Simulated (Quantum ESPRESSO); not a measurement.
# Ga: equation of state with LDA

Ga:

```
Ga
1.0
     1.45000   -4.06500    0.00000
     1.45000    4.06500    0.00000
     0.00000    0.00000    3.17000
Ga
2
Direct
  0.13300 0.86700 0.75000
  0.86700 0.13300 0.25000
```

This isn't the form of Ga at room conditions, which is orthorhombic.

```
Program                     : Quantum ESPRESSO 7.5
Task                        : equation of state
Functional                  : LDA
Potentials or basis         : GBRV 1.5 LDA
Cutoff                      : 762 eV
Density cutoff              : 6095 eV
k mesh                      : 10 × 10 × 8
Occupations                 : fermi-dirac, width 0.05 eV
Spin                        : no spin polarisation
Form of the LDA correlation : PZ81
Mixing beta                 : 0.5
Most SCF iterations         : 120
SCF threshold               : 4e-10 Ry
```

```json
{
 "Equilibrium volume": "17.41 Å³/atom (rough: see the caveat)",
 "Bulk modulus at fixed shape and positions": "68 GPa (rough)"
}
```

Energy against volume, from the lowest point:
```tsv
volume (Å³/atom)	energy (meV/atom)
17.564	0.00
17.937	2.87
18.311	8.55
18.685	16.65
19.058	26.88
19.432	38.96
19.806	52.62
```

All runs of the series together: 9.6 min on 2 threads of Arm Neoverse V1 (shared host).

Caveat: the minimum lies near or beyond the end of the volumes run; the cell was scaled at fixed shape and fractional positions, which overstates the stiffness of a crystal with free parameters, most of all of layers and chains.
